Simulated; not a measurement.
# HfCo: the cost of one run

Program: an electronic-structure code. Level of theory: DFT, PBE, all-electron LAPW, scalar-relativistic. These are calculated values, not measurements.

## Step 1: The structure to begin with

It takes space group Pm-3m (No. 221, cubic). The conventional cell has a = 3.164 Å, b = 3.164 Å, c = 3.164 Å, α = 90.00°, β = 90.00°, γ = 90.00°. Around Hf (site symmetry m-3m) lie 8 Co at 2.74 Å. Co (site symmetry m-3m) is surrounded by 8 Hf at 2.74 Å.

As a file:

```
CELL_PARAMETERS angstrom
0.00000 3.16400 3.16400
3.16400 0.00000 0.00000
0.00000 3.16400 -3.16400
ATOMIC_POSITIONS crystal
Hf 0.50000 0.50000 0.00000
Hf 0.00000 0.50000 0.50000
Co 0.00000 0.00000 0.00000
Co 0.50000 0.00000 0.50000
```

In patterns such as +-, the signs follow the magnetic atoms in the order of the input.

Atoms are numbered in the order of the input: Hf1, Hf2, Co3, Co4.

## Step 2: Parallel moments on spinors, LAPW

File input.yaml:

```yaml
crystal:
  lattice:
    - [0.0, 3.164, 3.164]
    - [3.164, 0.0, 0.0]
    - [0.0, 3.164, -3.164]
  atoms:
    - { symbol: Hf, position: [0.5, 0.5, 0.0] }
    - { symbol: Hf, position: [0.0, 0.5, 0.5] }
    - { symbol: Co, position: [0.0, 0.0, 0.0], spin: 1.1, spin_axis: [0.0, 0.0, 1.0] }
    - { symbol: Co, position: [0.5, 0.0, 0.5], spin: 1.1, spin_axis: [0.0, 0.0, 1.0] }
magnetization:
  noncollinear: true
kpoints:
  mp_grid: { grid: [6, 8, 6] }
scf:
  occupations: { method: fermi_dirac, width: 0.05 }
  lower_state_search: "off"
hamiltonian:
  xc: pbe
  pseudopotentials: { kind: all_electron, lapw: { basis_error: 0.0005 } }
output:
  eigenvalues: false
```

Command:

```console
> dft run input.yaml --threads 2 --pin off --max-ram 6144MiB --backend cpu --events-out ev --progress --plain --runs-dir out
```

What time and memory should one allow on 2 threads of Intel Xeon 6975P-C (Granite Rapids), shared host?

About 7.5 min, with a peak of 2.2 GiB.
